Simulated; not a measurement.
**PtRh: how the settings move a single-point run**

Aim: see which settings change the result for PtRh, by how much, and at what cost.

Computed with an electronic-structure code (reference: DFT, LDA, all-electron LAPW, scalar-relativistic, unless a step's input says otherwise).

1 further run of the same task is left out (it didn't finish).

### 1 The structure to begin with

It takes space group R-3m (No. 166, trigonal). The conventional cell has a = 2.741 Å, b = 2.741 Å, c = 13.429 Å, α = 90.00°, β = 90.00°, γ = 120.00°. Rh (site symmetry -3m) is surrounded by 6 Rh at 2.74 Å and 6 Pt at 2.74 Å. Around Pt (site symmetry -3m) lie 6 Pt at 2.74 Å and 6 Rh at 2.74 Å.

As a file:

```cif
data_structure
_symmetry_space_group_name_H-M 'R-3m:H'
_symmetry_Int_Tables_number 166
_cell_length_a 2.7405
_cell_length_b 2.7405
_cell_length_c 13.4287
_cell_angle_alpha 90.000
_cell_angle_beta 90.000
_cell_angle_gamma 120.000
_cell_volume 87.34
loop_
_atom_site_label
_atom_site_type_symbol
_atom_site_symmetry_multiplicity
_atom_site_Wyckoff_symbol
_atom_site_fract_x
_atom_site_fract_y
_atom_site_fract_z
_atom_site_occupancy
Rh1 Rh 3 b 0.66667 0.33333 0.83333 1
Pt1 Pt 3 a 0.00000 0.00000 0.00000 1
```

### 2 Baseline

input.yaml

```yaml
crystal:
  lattice:
    - [1.370260657, 0.7911203592, 4.4762400203]
    - [-1.370260657, 0.7911203592, 4.4762400203]
    - [0.0, -1.5822407184, 4.4762400203]
  atoms:
    - { symbol: Rh, position: [0.5, 0.5, 0.5] }
    - { symbol: Pt, position: [0.0, 0.0, 0.0] }
kpoints:
  mp_grid: { grid: [14, 14, 14] }
scf:
  occupations: { method: fermi_dirac, width: 0.03 }
hamiltonian:
  xc: lda
  pseudopotentials:
    kind: all_electron
    lapw: { basis_error: 0.00025 }
    nuclear_model: point
output:
  forces: true
  stress: true
  eigenvalues: true
```

Command:

```console
> dft run input.yaml --threads 1 --pin off --max-ram 2048MiB --backend cpu --events-out ev --progress --plain --runs-dir out
```

### 3 Changed: mp_grid.grid [5, 5, 5]

Changes to input.yaml since step 2:

```diff
@@ -9,3 +9,3 @@
 kpoints:
-  mp_grid: { grid: [14, 14, 14] }
+  mp_grid: { grid: [5, 5, 5] }
 scf:
```

**Question.** What will these runs give? Wanted: for each run, ending; energy change; pressure; gap; force.

As calculated:

```
                      run     ending    energy change  pressure (GPa)  gap (eV)  force (eV/Å)  cycles     time
                reference  converged                0           -11.1      0.00          0.00      12  3.1 min
1: mp_grid.grid [5, 5, 5]  converged  +111.9 meV/atom            -8.5      0.00          0.00      15     17 s
```

Residual by cycle in the longest SCF loop of each run; runs are numbered as in the table. The quantity is the density residual dr2, in eV.

```
cycle  reference    run 1
    1       1.36     1.93
    2        1.1     2.79
    4      0.349   0.0212
    5      0.021    0.037
    6     0.0133    0.122
    7    0.00335   0.0136
    9     3.5e-6  0.00125
   10     5.6e-6   7.6e-5
   11     3.0e-7   4.7e-6
   12     1.6e-8   3.1e-6
   14          -   3.5e-7
   15          -   6.1e-8
```

Changing the k-point mesh moves the energy by +111.9 meV/atom, and the pressure goes from -11.1 to -8.5 GPa. Sampling errors of the energy have no fixed sign. Cost: 15 SCF cycles against 12, 17 s against 3.1 min.

Hardware for the timed runs behind this: one thread of Arm Neoverse V1. The hosts were shared, and the program was a development build.
